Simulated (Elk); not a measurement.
ZrC: equation of state with PBEsol

ZrC:

```xyz
2
Lattice="0.0000 2.3650 2.3650 2.3650 0.0000 2.3650 2.3650 2.3650 0.0000" Properties=species:S:1:pos:R:3 pbc="T T T"
Zr    2.3650    2.3650    2.3650
C     0.0000    0.0000    0.0000
```

| Quantity | Value |
| --- | --- |
| Program | Elk 11.2.3 (patched build) |
| Task | equation of state |
| Functional | PBEsol |
| Potentials or basis | APW+lo converged |
| rgkmax | 10 |
| k mesh | 10 × 10 × 10 |
| Occupations | fermi-dirac, width 0.05 eV |
| Spin | no spin polarisation |

```
Equilibrium volume                      : 12.73 Å³/atom
Bulk modulus                            : 236 GPa
Pressure derivative of the bulk modulus : 4.1
```

Energy against volume, from the lowest point:
| volume (Å³/atom) | energy (meV/atom) |
| --- | --- |
| 12.434 | 5.09 |
| 12.699 | 0.00 |
| 12.963 | 3.10 |
| 13.228 | 13.58 |
| 13.493 | 30.70 |
| 13.757 | 53.80 |
| 14.022 | 82.28 |

All runs of the series together: 4.5 min on 2 threads of Intel(R) Xeon(R) Platinum 8488C (Sapphire Rapids) (shared host).
